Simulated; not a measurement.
# Hf2Au: further runs on the relaxed cell, part 2 of 2

The task, for Hf2Au: see whether it has a gap, which orbitals make up the states near it and how charge is shared and compare with the cell as listed.

DFT PBE, scalar-relativistic, plane waves, PAW. The steps go on from the part before.

## (3) Back to the database's cell

Input file input.yaml:

```yaml
crystal:
  lattice:
    - [-1.61545, 1.61545, 5.80285]
    - [1.61545, -1.61545, 5.80285]
    - [1.61545, 1.61545, -5.80285]
  atoms:
    - { symbol: Hf, position: [0.34, 0.34, 0.0] }
    - { symbol: Hf, position: [0.66, 0.66, 0.0] }
    - { symbol: Au, position: [0.0, 0.0, 0.0] }
basis:
  ecutwfc: 420
kpoints:
  mp_grid: { grid: [18, 18, 18] }
hamiltonian:
  xc: pbe
scf:
  occupations: { method: gaussian, width: 0.1 }
output:
  forces: true
  stress: true
  eigenvalues: true
  populations: true
```

Launch:

```bash
$ dft run input.yaml --threads 1 --pin off --max-ram 2560MiB --backend cpu --events-out ev --progress --plain --runs-dir out
```

What it wrote:

```text
[... 33 lines left out ...]
SCF 1 converged in 7 iterations: F = -44593.343124 eV  dr2 = 7.74e-8
SCF converged after 7 iterations
Free energy (F): -44593.343124 eV
Harris-Foulkes:  -44593.343124 eV  (|F-HF|=7.05e-8)
Internal energy: -44593.337794 eV  (E = F + TS)
E sigma→0 (E₀):  -44593.340459 eV
Entropy (-TS):   -0.005330 eV (-1.777 meV/atom)
Fermi energy:    20.695377 eV
--- Per-component energies (eV) ---
  E_band       = -113.871632
  E_kinetic    = 1451.555652
  E_local      = -11714.884903  (includes V_loc(G=0)·N_el)
  E_nonlocal   = -2418.177319
  E_hartree    = 5445.622326
  E_xc         = -829.632838
  E_vxc        = -809.559773  (∫ρ·V_xc dr)
  E_paw        = -23560.040643  (= ΣΔE_a)
  E_vpaw       = 2485.956209  (= ΣTr[D̂ρ^β])
  E_aug_tail   = 0.001379  (compensation charges beyond the density's cutoff)
  E_ewald      = -12967.781448
  E_smearing   = -0.005330  (= −TS)
  E_closure    = -0.000000  (closes the sum)
  Σ components = -44593.343124   (vs F -44593.343124, Δ=0.00e0)
--- Forces (eV/Å), atoms counted from 1 ---
  atom   1  Hf     0.00000000    -0.00000000    -0.49112674
  atom   2  Hf     0.00000000    -0.00000000     0.49112674
  atom   3  Au    -0.00000000     0.00000000    -0.00000000
  max |Σ_I F_I| component: 5.55e-17 eV/Å
--- Stress (GPa, compression-positive) ---
        3.221655       0.000000       0.000000
        0.000000       3.221655       0.000000
       -0.000000      -0.000000       3.154301
  P = ⅓ Tr σ = 3.1992 GPa (31.992 kbar)
--- Band table (eV; the first three rows and the last of 480) ---
  k-point 0: bands = ["-85.6831", "-41.3158", "-41.2620", "-37.0911", "-37.0911", "-37.0611", "-10.2136", "-9.8758", "-9.8758", "-9.7590", "-9.6804", "-9.6804", "8.7301", "8.7397", "8.7397", "8.7415", "8.7470", "8.7503", "8.7558", "8.7558", "8.7685", "8.7731", "8.7731", "8.7879", "8.7879", "8.7916", "12.0971", "14.5886", "14.7777", "15.9887", "15.9887", "16.4395", "16.8930", "18.9692", "19.3616", "21.6434", "22.9817", "22.9817", "23.2892", "23.6624", "23.8693", "23.8693", "24.7572"]
  k-point 1: bands = ["-85.6831", "-41.3141", "-41.2619", "-37.0919", "-37.0918", "-37.0610", "-10.2091", "-9.8956", "-9.8872", "-9.7455", "-9.6951", "-9.6884", "8.7313", "8.7380", "8.7400", "8.7418", "8.7492", "8.7500", "8.7556", "8.7557", "8.7695", "8.7724", "8.7729", "8.7866", "8.7866", "8.7910", "12.2239", "14.6347", "14.8364", "15.9017", "15.9459", "16.3880", "17.0890", "19.0614", "19.2875", "21.6616", "22.4606", "22.9279", "23.1758", "23.8546", "23.8792", "24.0345", "25.1350"]
  k-point 2: bands = ["-85.6830", "-41.3092", "-41.2613", "-37.0941", "-37.0940", "-37.0608", "-10.1969", "-9.9354", "-9.9199", "-9.7360", "-9.7234", "-9.7113", "8.7347", "8.7361", "8.7411", "8.7421", "8.7495", "8.7533", "8.7544", "8.7553", "8.7714", "8.7723", "8.7726", "8.7832", "8.7832", "8.7891", "12.5934", "14.7725", "15.0007", "15.7339", "15.8327", "16.2348", "17.5642", "19.1070", "19.3060", "21.6987", "21.9822", "22.7697", "22.8100", "23.6802", "23.9178", "24.2992", "26.0441"]
  k-point 479: bands = ["-85.6831", "-41.3154", "-41.2625", "-37.0911", "-37.0911", "-37.0611", "-10.1610", "-9.8767", "-9.8767", "-9.8164", "-9.6794", "-9.6794", "8.7245", "8.7402", "8.7402", "8.7438", "8.7448", "8.7556", "8.7576", "8.7576", "8.7698", "8.7698", "8.7750", "8.7881", "8.7889", "8.7889", "12.9753", "14.5366", "14.6189", "14.8745", "15.9897", "15.9897", "16.4452", "19.4693", "20.1975", "21.0284", "22.0888", "22.0888", "23.8847", "24.5433", "25.2775", "26.1013", "26.1013"]
--- Löwdin populations: 3 sites ---
  site symbol       q [e]
     0     Hf     25.9998
     1     Hf     25.9998
     2     Au     18.5876
  spilling = 0.005815 (of n_electrons = 71.000000)
```

It took 56 s on 1 thread of an x86-64 CPU, shared host; peak memory 1.1 GiB.

By site:

```
atom  Löwdin electrons
 Hf1             26.00
 Hf2             26.00
 Au3             18.59
```

The Löwdin counts miss 0.41 of the 71 electrons, which the atomic orbitals do not span, so they are no charges.

## (4) The listed cell with its atoms relaxed

Edit input.yaml of step 3 so:

```diff
@@ -21,2 +21,5 @@
   eigenvalues: true
-  populations: true
+relax:
+  adjacent_minimum: "off"
+  f_tol: 0.01
+  max_steps: 40
```

Launch:

```bash
$ dft run input.yaml --threads 1 --pin off --max-ram 2560MiB --backend cpu --events-out ev --progress --plain --runs-dir out
```

What it wrote:

```text
[... 68 lines left out ...]
SCF 4 converged in 5 iterations: F = -44593.356490 eV  dr2 = 1.25e-8
relax step   4: F+E_penalty+E_count = -44593.35648986 eV  Δ(F+E_penalty+E_count) = -1.361e-5 eV  max|allowed force component| = 2.962e-5 eV/Å  Δτ_max = 0.0009 Å  (5 SCF iters, accepted)
SCF converged after 5 iterations
Free energy (F): -44593.356490 eV
Harris-Foulkes:  -44593.356490 eV  (|F-HF|=5.38e-9)
Internal energy: -44593.351284 eV  (E = F + TS)
E sigma→0 (E₀):  -44593.353887 eV
Entropy (-TS):   -0.005206 eV (-1.735 meV/atom)
Fermi energy:    20.683980 eV
--- Per-component energies (eV) ---
  E_band       = -112.933508
  E_kinetic    = 1451.886625
  E_local      = -11734.899549  (includes V_loc(G=0)·N_el)
  E_nonlocal   = -2417.957739
  E_hartree    = 5456.138719
  E_xc         = -829.706737
  E_vxc        = -809.640396  (∫ρ·V_xc dr)
  E_paw        = -23560.286905  (= ΣΔE_a)
  E_vpaw       = 2485.401124  (= ΣTr[D̂ρ^β])
  E_aug_tail   = 0.001369  (compensation charges beyond the density's cutoff)
  E_ewald      = -12958.527069
  E_smearing   = -0.005206  (= −TS)
  E_closure    = 0.000000  (closes the sum)
  Σ components = -44593.356490   (vs F -44593.356490, Δ=0.00e0)
--- Forces (eV/Å), atoms counted from 1 ---
  atom   1  Hf     0.00000000     0.00000000    -0.00002962
  atom   2  Hf     0.00000000    -0.00000000     0.00002962
  atom   3  Au     0.00000000     0.00000000     0.00000000
  max |Σ_I F_I| component: 2.08e-17 eV/Å
--- Stress (GPa, compression-positive) ---
        3.048092      -0.000000       0.000000
       -0.000000       3.048092      -0.000000
        0.000000      -0.000000       3.311655
  P = ⅓ Tr σ = 3.1359 GPa (31.359 kbar)
--- Band table (eV; the first three rows and the last of 480) ---
  k-point 0: bands = ["-85.6347", "-41.3161", "-41.2534", "-37.0408", "-37.0408", "-37.0155", "-10.2276", "-9.8894", "-9.8894", "-9.7498", "-9.6630", "-9.6630", "8.7312", "8.7417", "8.7418", "8.7418", "8.7500", "8.7550", "8.7601", "8.7601", "8.7751", "8.7783", "8.7783", "8.7932", "8.7932", "8.7979", "12.1305", "14.6682", "14.8188", "16.0466", "16.0466", "16.5130", "16.8980", "18.8685", "19.3164", "21.6972", "22.8950", "22.8950", "23.0869", "23.8902", "23.9411", "23.9411", "24.6408"]
  k-point 1: bands = ["-85.6347", "-41.3142", "-41.2534", "-37.0416", "-37.0416", "-37.0154", "-10.2235", "-9.9092", "-9.9011", "-9.7355", "-9.6780", "-9.6708", "8.7324", "8.7397", "8.7422", "8.7425", "8.7523", "8.7546", "8.7597", "8.7599", "8.7760", "8.7778", "8.7783", "8.7920", "8.7920", "8.7973", "12.2576", "14.7138", "14.8782", "15.9618", "16.0037", "16.4621", "17.0879", "18.9599", "19.2468", "21.7104", "22.3478", "22.8449", "23.2887", "23.6878", "23.9585", "24.0935", "25.1385"]
  k-point 2: bands = ["-85.6346", "-41.3089", "-41.2533", "-37.0438", "-37.0438", "-37.0152", "-10.2127", "-9.9497", "-9.9345", "-9.7196", "-9.7108", "-9.6931", "8.7360", "8.7377", "8.7428", "8.7434", "8.7537", "8.7568", "8.7582", "8.7594", "8.7770", "8.7780", "8.7783", "8.7886", "8.7887", "8.7952", "12.6280", "14.8499", "15.0448", "15.7968", "15.8909", "16.3109", "17.5501", "19.0747", "19.2025", "21.7346", "21.8873", "22.7362", "22.8295", "23.7127", "24.0172", "24.1611", "26.0753"]
  k-point 479: bands = ["-85.6347", "-41.3158", "-41.2537", "-37.0408", "-37.0408", "-37.0155", "-10.1825", "-9.8900", "-9.8900", "-9.7995", "-9.6623", "-9.6623", "8.7262", "8.7424", "8.7424", "8.7446", "8.7493", "8.7577", "8.7616", "8.7616", "8.7757", "8.7757", "8.7809", "8.7938", "8.7938", "8.7949", "13.0489", "14.5686", "14.6128", "14.9174", "16.0470", "16.0470", "16.5189", "19.3357", "20.1047", "21.1163", "22.0707", "22.0707", "24.1538", "24.4495", "25.0690", "26.0898", "26.0898"]
--- Relaxed structure (4 steps of the walk, 3 accepted, 0 SCFs on fresh bases) ---
  F+E_penalty+E_count = -44593.35648986 eV   max|allowed force component| = 2.962e-5 eV/Å
  atoms:
    - { symbol: Hf, position: [0.33767193932942985, 0.33767193932942985, 5.541839720116711e-35] }
    - { symbol: Hf, position: [0.6623280606705702, 0.6623280606705702, 5.634979883480017e-35] }
    - { symbol: Au, position: [1.9618157993223667e-19, 1.9618157993223657e-19, -1.1176819603596727e-34] }
```

It took 3.4 min on 1 thread of an x86-64 CPU, shared host; peak memory 1.1 GiB.

## (5) Outcome

The summary covers parts 1 to 2.

```
                  quantity                                                           value
                       gap                                                    none (metal)
 states at the Fermi level                                            1.15 per eV per cell
               listed cell  9.0 meV/atom above the relaxed cell, 3.2 GPa, gap none (metal)
listed cell, atoms relaxed  4.5 meV/atom above the relaxed cell, 3.1 GPa, gap none (metal)
```

**Reading.** Bands cross the Fermi level: a metal at this level of theory. Held at the listed cell, the crystal is under 3.1 GPa and lies 4.5 meV/atom higher. These runs have no spin-orbit coupling; with Au, Hf it would split and shift bands.
